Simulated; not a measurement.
A (100) slab of Al₂Ru (I4/mmm (No. 139)), 8 planes, outer planes Al2Ru (top) and Al2Ru (bottom), with 24 atoms (Al16Ru8) in a surface cell of A = 26.692 Å², as cut from the bulk:

```
CELL_PARAMETERS angstrom
3.14971 0.00000 0.00000
0.00000 8.47447 0.00000
0.00000 0.00000 26.02400
ATOMIC_POSITIONS crystal
Al 0.50000 0.84064 0.28820
Al 0.50000 0.15936 0.28820
Ru 0.50000 0.50000 0.28820
Al 0.00000 0.34064 0.34871
Al 0.00000 0.65936 0.34871
Ru 0.00000 0.00000 0.34871
Al 0.50000 0.84064 0.40923
Al 0.50000 0.15936 0.40923
Ru 0.50000 0.50000 0.40923
Al 0.00000 0.34064 0.46974
Al 0.00000 0.65936 0.46974
Ru 0.00000 0.00000 0.46974
Al 0.50000 0.84064 0.53026
Al 0.50000 0.15936 0.53026
Ru 0.50000 0.50000 0.53026
Al 0.00000 0.34064 0.59077
Al 0.00000 0.65936 0.59077
Ru 0.00000 0.00000 0.59077
Al 0.50000 0.84064 0.65129
Al 0.50000 0.15936 0.65129
Ru 0.50000 0.50000 0.65129
Al 0.00000 0.34064 0.71180
Al 0.00000 0.65936 0.71180
Ru 0.00000 0.00000 0.71180
```

Method: DFT PBE, scalar-relativistic, plane waves, PAW. Plane waves to 420 eV, a k mesh through Γ of 11×4×1 on the computed 24-atom cell and Gaussian smearing (0.10 eV); no spin polarisation. The cell repeats along c with a dipole correction in the vacuum.

Against the same 24 atoms in the bulk, the slab as cut lies 8.925 eV higher and the relaxed slab 8.112 eV higher.

(1) Work out the surface energy before and after relaxation.

(2) What is the ideal work of this cut, per area?

Answers

(1) The slab has two faces, so γ = (E_slab − N·E_bulk)/(2A), the mean of both. As cut: 8.925/(2 × 26.692) = 0.1672 eV/Å², and 1 eV/Å² = 16.02 J/m², so γ = 2.68 J/m². Relaxed: 8.112/(2 × 26.692) = 0.1520 eV/Å² = 2.43 J/m². Relaxation recovers 9 % of the cost of cutting.

(2) Griffith's ideal work is 2γ: 5.36 J/m² if the new faces stay rigid, 4.87 J/m² if they relax. One thickness was run, 8 planes, so γ can still shift with it.

Wall times, where recorded: PBE cell relaxation (3 atoms), 65 s on one thread of Arm Neoverse V2; PBE single point (2 runs, 3 to 24 atoms), 11 s to 2.8 min each on 2 threads of Intel Xeon at 2.7 GHz; PBE relaxation (24 atoms), 9.6 min on 2 threads of Intel Xeon at 2.7 GHz. Launch command of the longest: `dft run input.yaml --threads 2 --pin off --max-ram 5120MiB --backend cpu --events-out ev --progress --plain --runs-dir out`. The times give a sense of scale, and aren't a controlled comparison. The hosts were shared with other jobs. The program was a development build.
